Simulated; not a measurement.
Here is a calculation.

input.yaml

```yaml
crystal:
  lattice:
    - [0.0, 2.179, 2.179]
    - [2.179, 0.0, 2.179]
    - [2.179, 2.179, 0.0]
  atoms:
    - { symbol: Si, position: [0.0, 0.0, 0.0] }
    - { symbol: C, position: [0.75, 0.75, 0.75] }
hamiltonian:
  xc: pbe
  pseudopotentials: { kind: paw }
kpoints:
  mp_grid: { grid: [10, 10, 10] }
scf:
  occupations: { method: fixed }
output:
  eigenvalues: true
dielectric:
  method: response
```

Potentials or basis: built-in PAW.

Launch:

```console
$ dft run input.yaml --threads 2 --pin off --max-ram 5632MiB --backend cpu --events-out ev --progress --plain --runs-dir out
```

Question: What does it give for the electronic dielectric tensor (diagonal)?

Answer: 6.96.

Question: Estimate the Born charges (mean of the diagonal).

Answer: Si +2.71; C -2.71 e.

Question: Estimate the band gap on the k mesh.

Answer: 1.36 eV, indirect (least direct gap 4.55 eV).

Born effective charge tensors (e):
atom 1, Si
```
2.71 0.00 0.00
0.00 2.71 0.00
0.00 0.00 2.71
```
atom 2, C
```
-2.71  0.00  0.00
 0.00 -2.71  0.00
 0.00  0.00 -2.71
```

**Measured values to compare with.**

From “Insight into the structural, elastic and electronic properties of a new orthorhombic 6O-SiC polytype”, 2020, pmc:7200658, for a bulk crystal of SiC: band gap 2.4 eV (indirect).

“Infrared properties of SiC particles”, 1999, arxiv:astro-ph/9903031 quotes, for a bulk crystal of SiC: high-frequency dielectric constant 6.49.

Against the measured gap of SiC, 2.4 eV (indirect; quoted in “Insight into the structural, elastic and electronic properties of a new orthorhombic 6O-SiC polytype”, 2020, pmc:7200658), the calculated 1.36 eV is off by -1.04 eV. The value is that of PBE on a finite k mesh, which can miss the band edges, without temperature or zero-point motion. Semilocal functionals fall short of measured gaps as a rule. Against the measured high-frequency dielectric constant of SiC, 6.49 (quoted in “Infrared properties of SiC particles”, 1999, arxiv:astro-ph/9903031), the calculated 6.96 is off by +7.3 %.

Time and hardware: the run behind this (2 atoms in its input) took 3.9 s of wall time on 2 threads of AMD EPYC 9R45 (Zen 5), with a peak memory of 0.48 GiB. The host was shared, and the program was a development build.
